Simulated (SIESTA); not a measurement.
Runs of SIESTA 5.4.2 on SiRu. The structure is cubic, space group Pm-3m (No. 221). The conventional cell has a = 2.916 Å, b = 2.916 Å, c = 2.916 Å, α = 90.00°, β = 90.00°, γ = 90.00°. Ru (site symmetry m-3m) is surrounded by 8 Si at 2.53 Å. Si (site symmetry m-3m) has 8 Ru at 2.53 Å as nearest neighbours. The cell comes from a database or a generator and needn't be the stable form of this composition.

```tsv
task	level	potentials or basis	gap on the mesh (eV)	pressure (GPa)
band structure	vdW-DF-cx	PseudoDojo 0.4 standard (PBE files), DZP (energy shift 0.003 Ry; two zetas on semicore shells)	none	4.5
single point	PBEsol	PseudoDojo 0.4 standard (PBEsol files), DZP (energy shift 0.003 Ry; two zetas on semicore shells)	none	1.2
band structure	AM05	PseudoDojo 0.4 standard (PBEsol files), DZP (energy shift 0.003 Ry; two zetas on semicore shells)	none	(a)
band structure	BLYP	PseudoDojo 0.4 standard (PBE files), DZP (energy shift 0.003 Ry; two zetas on semicore shells)	none	21.0
```

Alike in all rows: no spin polarisation; cell as given; k mesh 9 × 9 × 9; smearing fermi-dirac 0.05 eV; grid cutoff 800 Ry; energy shift 0.003 Ry.

Problem. Fill in the values left out.

Solution. (a) -0.9.

Caveats: the basis of atomic orbitals isn't converged, which shifts pressures, moduli and gaps; the potentials were made for another functional, which shifts forces and pressure (some runs).

A k mesh can miss the band edges, and the runs leave out spin-orbit coupling on Ru.

A gap of «none» marks a metal or a gap under the smearing width.

Wall-clock times with 2 atoms in the input: PBEsol single point, 75 s; BLYP band structure, 88 s; AM05 band structure, 89 s; vdW-DF-cx band structure, 1.8 min. They ran on one thread of AMD EPYC 7R43 (Zen 3) or Arm Neoverse V2. Launch command of the longest: `siesta < SiRu.fdf > SiRu.out 2>&1`. This isn't a like-for-like benchmark. The hosts were shared with other jobs, which can slow a run.
